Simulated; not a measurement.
**Polymorphs of MoW**

Method: DFT PBE, scalar-relativistic, plane waves, PAW. All cells share a 420 eV cutoff and Γ-centred k meshes spaced at most 0.3 Å⁻¹ (0.19 for metals, 2π included).

Temperature and zero-point effects are left out. Only the structures computed here compete, so a lower one can exist. For metals, differences of a few meV/atom aren't resolved. Spin–orbit coupling is left out. No run is spin-polarised.

```
#              started from      space group  atoms  V (Å³/atom)  ΔE (meV/atom)  gap on mesh (eV)  rattle test
1  AuCd (B19) type, changed  Pm-3m (No. 221)      2         16.0              0              0.00            -
2             database cell    Cmmm (No. 65)      2         16.0              6              0.00            -
3           NaTl (B32) type  Fd-3m (No. 227)      4         16.0              7              0.00      returns
4           FeSi (B20) type  P2_13 (No. 198)      8         16.5            379              0.00            -
```

The first two are tied within the noise. The first: Space group Pm-3m (No. 221), cubic, a = 3.172 Å. Mo is coordinated by 8 W at 2.75 Å and 6 Mo at 3.17 Å; W is coordinated by 8 Mo at 2.75 Å and 6 W at 3.17 Å. Its energy against the elements is -0.01 eV/atom. Formation energies are uncorrected and refer to the lowest elemental structures computed at the same level.

```xyz
2
Lattice="3.1717 0.0000 0.0000 0.0000 3.1717 0.0000 0.0000 0.0000 3.1717" Properties=species:S:1:pos:R:3 pbc="T T T"
Mo    1.5859    1.5859    1.5859
W     0.0000    0.0000    0.0000
```

The second: Space group Cmmm (No. 65), orthorhombic, a = 3.173 Å, b = 4.488 Å, c = 4.486 Å. Mo is coordinated by 4 W at 2.75 Å, 4 Mo at 2.75 Å, 4 W at 3.17 Å and 2 Mo at 3.17 Å; around W lie 4 Mo at 2.75 Å, 4 W at 2.75 Å, 4 Mo at 3.17 Å and 2 W at 3.17 Å.

Cost: 10 of the runs behind this took 2.9 s to 1.8 min of wall time each (median 19 s), on 1 to 4 threads of Intel Xeon 6975P-C (Granite Rapids) or Intel Xeon Platinum 8581C (Emerald Rapids), where recorded. Launch command of the longest: `dft run input.yaml --threads 1 --pin off --max-ram 1331MiB --backend cpu --events-out ev --progress --plain --runs-dir out`. Some hosts were shared, and the program was a development build.
